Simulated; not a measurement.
## C with Sc replacing C: do the settings matter for the field gradients?

This input was run with an electronic-structure code:

```yaml
crystal:
  lattice:
    - [0.0, 5.35011, 5.35011]
    - [5.35011, 0.0, 5.35011]
    - [5.35011, 5.35011, 0.0]
  atoms:
    - { symbol: Sc, position: [0.0084262406, 0.0084262406, 0.0084262406], spin: 1.0 }
    - { symbol: C, position: [0.0013928971, 0.0013928971, 0.3376052] }
    - { symbol: C, position: [-3.50316e-05, -3.50316e-05, 0.6628020006] }
    - { symbol: C, position: [0.0013928971, 0.3376052, 0.0013928971] }
    - { symbol: C, position: [-0.0010872333, 0.334425198, 0.334425198] }
    - { symbol: C, position: [0.0008713206, 0.333858517, 0.6622249648] }
    - { symbol: C, position: [-3.50316e-05, 0.6628020006, -3.50316e-05] }
    - { symbol: C, position: [0.0008713206, 0.6622249648, 0.333858517] }
    - { symbol: C, position: [-0.0002067742, 0.6660376937, 0.6660376937] }
    - { symbol: C, position: [0.3376052, 0.0013928971, 0.0013928971] }
    - { symbol: C, position: [0.334425198, -0.0010872333, 0.334425198] }
    - { symbol: C, position: [0.333858517, 0.0008713206, 0.6622249648] }
    - { symbol: C, position: [0.334425198, 0.334425198, -0.0010872333] }
    - { symbol: C, position: [0.33361285, 0.33361285, 0.33361285] }
    - { symbol: C, position: [0.3334357629, 0.3334357629, 0.6663363888] }
    - { symbol: C, position: [0.333858517, 0.6622249648, 0.0008713206] }
    - { symbol: C, position: [0.3334357629, 0.6663363888, 0.3334357629] }
    - { symbol: C, position: [0.3329543524, 0.6663043644, 0.6663043644] }
    - { symbol: C, position: [0.6628020006, -3.50316e-05, -3.50316e-05] }
    - { symbol: C, position: [0.6622249648, 0.0008713206, 0.333858517] }
    - { symbol: C, position: [0.6660376937, -0.0002067742, 0.6660376937] }
    - { symbol: C, position: [0.6622249648, 0.333858517, 0.0008713206] }
    - { symbol: C, position: [0.6663363888, 0.3334357629, 0.3334357629] }
    - { symbol: C, position: [0.6663043644, 0.3329543524, 0.6663043644] }
    - { symbol: C, position: [0.6660376937, 0.6660376937, -0.0002067742] }
    - { symbol: C, position: [0.6663043644, 0.6663043644, 0.3329543524] }
    - { symbol: C, position: [0.6660720141, 0.6660720141, 0.6660720141] }
    - { symbol: C, position: [0.1089922706, 0.1089922706, 0.1089922706] }
    - { symbol: C, position: [0.082518435, 0.082518435, 0.4197149725] }
    - { symbol: C, position: [0.0966453737, 0.0966453737, 0.7032235523] }
    - { symbol: C, position: [0.082518435, 0.4197149725, 0.082518435] }
    - { symbol: C, position: [0.0821417835, 0.4181459484, 0.4181459484] }
    - { symbol: C, position: [0.0844201732, 0.4152852484, 0.7496232183] }
    - { symbol: C, position: [0.0966453737, 0.7032235523, 0.0966453737] }
    - { symbol: C, position: [0.0844201732, 0.7496232183, 0.4152852484] }
    - { symbol: C, position: [0.0833109527, 0.7492356233, 0.7492356233] }
    - { symbol: C, position: [0.4197149725, 0.082518435, 0.082518435] }
    - { symbol: C, position: [0.4181459484, 0.0821417835, 0.4181459484] }
    - { symbol: C, position: [0.4152852484, 0.0844201732, 0.7496232183] }
    - { symbol: C, position: [0.4181459484, 0.4181459484, 0.0821417835] }
    - { symbol: C, position: [0.4166333828, 0.4166333828, 0.4166333828] }
    - { symbol: C, position: [0.4167218272, 0.4167218272, 0.7495922822] }
    - { symbol: C, position: [0.4152852484, 0.7496232183, 0.0844201732] }
    - { symbol: C, position: [0.4167218272, 0.7495922822, 0.4167218272] }
    - { symbol: C, position: [0.4156248369, 0.7495606881, 0.7495606881] }
    - { symbol: C, position: [0.7032235523, 0.0966453737, 0.0966453737] }
    - { symbol: C, position: [0.7496232183, 0.0844201732, 0.4152852484] }
    - { symbol: C, position: [0.7492356233, 0.0833109527, 0.7492356233] }
    - { symbol: C, position: [0.7496232183, 0.4152852484, 0.0844201732] }
    - { symbol: C, position: [0.7495922822, 0.4167218272, 0.4167218272] }
    - { symbol: C, position: [0.7495606881, 0.4156248369, 0.7495606881] }
    - { symbol: C, position: [0.7492356233, 0.7492356233, 0.0833109527] }
    - { symbol: C, position: [0.7495606881, 0.7495606881, 0.4156248369] }
    - { symbol: C, position: [0.7493813056, 0.7493813056, 0.7493813056] }
magnetization:
  spin_polarized: true
kpoints:
  mp_grid: { grid: [2, 2, 2] }
scf:
  occupations: { method: fermi_dirac, width: 0.01 }
  mixing: { algorithm: msr1, beta: 0.05 }
hamiltonian:
  xc: pbe
  pseudopotentials: { kind: paw }
output:
  forces: true
  stress: true
  populations: true
  efg: { quadrupole_moments_barn: { Sc: -0.22 }, contact_densities: true }
```

```sh
dft run input.yaml --threads 4 --pin off --max-ram 8192MiB --backend cpu --events-out ev --progress --plain --runs-dir out
```

It converged. Of its output the block on the nuclei alone is shown, without the SCF iterations, energies, forces and stress (one atom of each set, the first 14 sets):

```
--- PAW observables at the nuclei: V_zz in 10²¹ V/m², potentials from the cell's mean, atoms counted from 1 ---
  atom   1  Sc V_zz =    +0.017787   η = 0.0000   by run symmetry: allowed   C_q = -0.0946 MHz
            electrostatic potential = -2377.461213 V   contact ρ = 48567.574686 e/Å³   contact ρ_s (e/Å³): all electrons +0.821912, valence +0.994112
  atom   2  C  V_zz =    -0.712651   η = 0.5324   by run symmetry: allowed
            electrostatic potential = -419.570249 V   contact ρ = 866.254068 e/Å³   contact ρ_s (e/Å³): all electrons -0.040793, valence -0.035176
  atom   3  C  V_zz =    -0.631930   η = 0.2124   by run symmetry: allowed
            electrostatic potential = -419.967782 V   contact ρ = 866.221425 e/Å³   contact ρ_s (e/Å³): all electrons +0.032136, valence +0.044903
  atom   5  C  V_zz =    +0.177034   η = 0.5463   by run symmetry: allowed
            electrostatic potential = -419.770855 V   contact ρ = 866.421150 e/Å³   contact ρ_s (e/Å³): all electrons -0.003551, valence -0.003546
  atom   6  C  V_zz =    -0.627092   η = 0.5970   by run symmetry: allowed
            electrostatic potential = -419.829274 V   contact ρ = 866.196432 e/Å³   contact ρ_s (e/Å³): all electrons -0.004470, valence -0.001547
  atom   9  C  V_zz =    -0.163324   η = 0.9569   by run symmetry: allowed
            electrostatic potential = -419.595747 V   contact ρ = 866.295277 e/Å³   contact ρ_s (e/Å³): all electrons -0.005564, valence -0.006148
  atom  14  C  V_zz =    -0.019366   η = 0.0000   by run symmetry: allowed
            electrostatic potential = -419.795383 V   contact ρ = 866.393322 e/Å³   contact ρ_s (e/Å³): all electrons +0.007914, valence +0.007711
  atom  15  C  V_zz =    -0.067937   η = 0.0766   by run symmetry: allowed
            electrostatic potential = -419.663173 V   contact ρ = 866.285262 e/Å³   contact ρ_s (e/Å³): all electrons -0.000894, valence -0.001356
  atom  18  C  V_zz =    -0.017646   η = 0.2146   by run symmetry: allowed
            electrostatic potential = -419.745149 V   contact ρ = 866.288099 e/Å³   contact ρ_s (e/Å³): all electrons +0.001661, valence +0.001397
  atom  27  C  V_zz =    +0.005148   η = 0.0000   by run symmetry: allowed
            electrostatic potential = -419.693771 V   contact ρ = 866.282939 e/Å³   contact ρ_s (e/Å³): all electrons -0.003274, valence -0.003651
  atom  28  C  V_zz =    -3.075824   η = 0.0000   by run symmetry: allowed
            electrostatic potential = -421.034864 V   contact ρ = 866.770279 e/Å³   contact ρ_s (e/Å³): all electrons +0.294170, valence +0.561677
  atom  29  C  V_zz =    -0.537453   η = 0.2117   by run symmetry: allowed
            electrostatic potential = -419.853324 V   contact ρ = 866.730478 e/Å³   contact ρ_s (e/Å³): all electrons +0.060085, valence +0.084113
  atom  30  C  V_zz =    -5.373089   η = 0.0553   by run symmetry: allowed
            electrostatic potential = -422.112754 V   contact ρ = 866.086336 e/Å³   contact ρ_s (e/Å³): all electrons +0.029523, valence +0.082297
  atom  32  C  V_zz =    +0.383778   η = 0.1010   by run symmetry: allowed
            electrostatic potential = -419.984537 V   contact ρ = 866.589535 e/Å³   contact ρ_s (e/Å³): all electrons +0.042061, valence +0.055302
```

Question: Can these gradients be trusted, and how do they compare with a run on standard settings?

Answer: Not as converged values. Against the standard input the change is `scf.mixing.algorithm`: not typed → msr1; `scf.mixing.beta`: not typed → 0.05; `kpoints.mp_grid.grid`: [3, 3, 3] → [2, 2, 2]. A site carries the number of its first atom; V_zz in 10²¹ V/m².

| site | atom | V_zz standard | η standard | V_zz here | η here |
| --- | --- | --- | --- | --- | --- |
| Sc | 1 | 0.76 | 0.00 | 0.018 | 0.00 |
| C2 | 2 | -0.71 | 0.55 | -0.71 | 0.53 |
| C3 | 3 | -0.66 | 0.20 | -0.63 | 0.21 |
| C6 | 6 | -0.66 | 0.59 | -0.63 | 0.60 |
| C9 | 9 | -0.17 | 0.92 | -0.16 | 0.96 |
| C28 | 28 | -2.89 | 0.00 | -3.08 | 0.00 |
| C29 | 29 | -0.57 | 0.24 | -0.54 | 0.21 |
| C30 | 30 | -5.48 | 0.06 | -5.37 | 0.06 |
| C32 | 32 | 0.40 | 0.35 | 0.38 | 0.10 |
| C33 | 33 | 0.38 | 0.61 | 0.37 | 0.67 |
| C36 | 36 | -0.18 | 0.22 | -0.18 | 0.27 |
| C45 | 45 | -0.18 | 0.54 | -0.18 | 0.58 |

The largest change of V_zz is on Sc, from 0.76 to 0.018. In per cent, |V_zz| changes by -2 to +7 on C (all sites that start above 2). Where |V_zz| stays above 0.1, η moves most on C32, from 0.35 to 0.10. The table leaves out 8 of the 20 sites, with |V_zz| up to 0.18; their tensors move by 0.01 at most along any direction. The statements above cover all sites. In the changed run the k-mesh is coarser than the standard one, so its values aren't converged ones.

On the reference run: The defect repeats with the cell of 54 atoms, so it feels its images: sites between two images don't show the values beside a lone defect, and zeros or small values of η there can come from the images' arrangement. The centre was started off its lattice site, so that it could distort. The defect cell has no gap above 0.1 eV on its mesh, so the values can hang on the smearing and the k-mesh. The cell keeps the host's lattice, where the PBE pressure is 21 GPa. The run lost most of its start moments on Sc; a state with other moments may lie lower.

Time and hardware: of two timed runs behind this (inputs of 54 atoms), the shorter needed 20 s of wall time and the longer 3 min, on 4 threads of Arm Neoverse V2. The machines were shared with other jobs. The program was a development build.
